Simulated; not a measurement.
An input and the part of its output that reports the observables at the nuclei.

The start is a computed structure from the Materials Project (it need not be an observed phase).

```yaml
crystal:
  lattice:
    - [5.55401636, 0.0, 0.0]
    - [0.0, 9.98216084, 0.0]
    - [0.0, 0.0, 5.78364155]
  atoms:
    - { symbol: Zr, position: [0.14852664, 0.12977585, 0.90664488] }
    - { symbol: Zr, position: [0.64852664, 0.12977585, 0.59335512] }
    - { symbol: Zr, position: [0.14852664, 0.37022415, 0.40664488] }
    - { symbol: Zr, position: [0.64852664, 0.37022415, 0.09335512] }
    - { symbol: Zr, position: [0.35147336, 0.62977585, 0.90664488] }
    - { symbol: Zr, position: [0.85147336, 0.62977585, 0.59335512] }
    - { symbol: Zr, position: [0.35147336, 0.87022415, 0.40664488] }
    - { symbol: Zr, position: [0.85147336, 0.87022415, 0.09335512] }
    - { symbol: O, position: [0.82893468, 0.01519937, 0.8459819] }
    - { symbol: O, position: [0.32893468, 0.01519937, 0.6540181] }
    - { symbol: O, position: [0.47647167, 0.23182205, 0.87648592] }
    - { symbol: O, position: [0.97647167, 0.23182205, 0.62351408] }
    - { symbol: O, position: [0.47647167, 0.26817795, 0.37648592] }
    - { symbol: O, position: [0.97647167, 0.26817795, 0.12351408] }
    - { symbol: O, position: [0.32893468, 0.48480063, 0.1540181] }
    - { symbol: O, position: [0.82893468, 0.48480063, 0.3459819] }
    - { symbol: O, position: [0.67106532, 0.51519937, 0.8459819] }
    - { symbol: O, position: [0.17106532, 0.51519937, 0.6540181] }
    - { symbol: O, position: [0.02352833, 0.73182205, 0.87648592] }
    - { symbol: O, position: [0.52352833, 0.73182205, 0.62351408] }
    - { symbol: O, position: [0.02352833, 0.76817795, 0.37648592] }
    - { symbol: O, position: [0.52352833, 0.76817795, 0.12351408] }
    - { symbol: O, position: [0.67106532, 0.98480063, 0.3459819] }
    - { symbol: O, position: [0.17106532, 0.98480063, 0.1540181] }
kpoints:
  mp_grid: { grid: [5, 3, 4] }
scf:
  occupations: { method: fermi_dirac, width: 0.02 }
hamiltonian:
  xc: pbe
  pseudopotentials: { kind: paw, frozen_core: stored }
output:
  forces: true
  stress: true
  populations: true
  efg: { quadrupole_moments_barn: { Zr: -0.176, O: -0.02558 } }
relax:
  f_tol: 0.02
  max_steps: 60
```

```sh
dft run input.yaml --threads 1 --pin off --max-ram 3072MiB --backend cpu --events-out ev --progress --plain --runs-dir out
```

The run relaxes the ions first, and the block belongs to the relaxed positions.

Of the output, the block on the nuclei alone is shown; the set-up, the SCF iterations, energies, forces and stress are cut. One atom of each set with nearly equal values is shown.

```
--- PAW observables at the nuclei: V_zz in 10²¹ V/m², potentials from the cell's mean, atoms counted from 1 ---
  atom   1  Zr V_zz =    +5.791174   η = 0.6921   by run symmetry: allowed   C_q = -24.6453 MHz
            electrostatic potential = -5923.248753 V   contact ρ = none
  atom   9  O  V_zz =    +0.888562   η = 0.8358   by run symmetry: allowed   C_q = -0.5496 MHz
            electrostatic potential = -625.423511 V   contact ρ = none
  atom  11  O  V_zz =    -1.455533   η = 0.6495   by run symmetry: allowed   C_q = +0.9003 MHz
            electrostatic potential = -625.320388 V   contact ρ = none
```

The relaxation (2 steps) took 89 s of wall time (90 s of CPU time) and 1 GiB at its peak, on 1 thread of Intel Xeon Platinum 8259CL CPU @ 2.50GHz (Skylake/Cascade Lake) (x86_64; 16 cores open to the job, memory cap 3.0 GiB, no GPU), a shared host with a load of 0.4 a core.

Without spin–orbit coupling (the program notes it for Zr) the gradients can shift by some per cent, and by up to a factor of two, as the program warns.
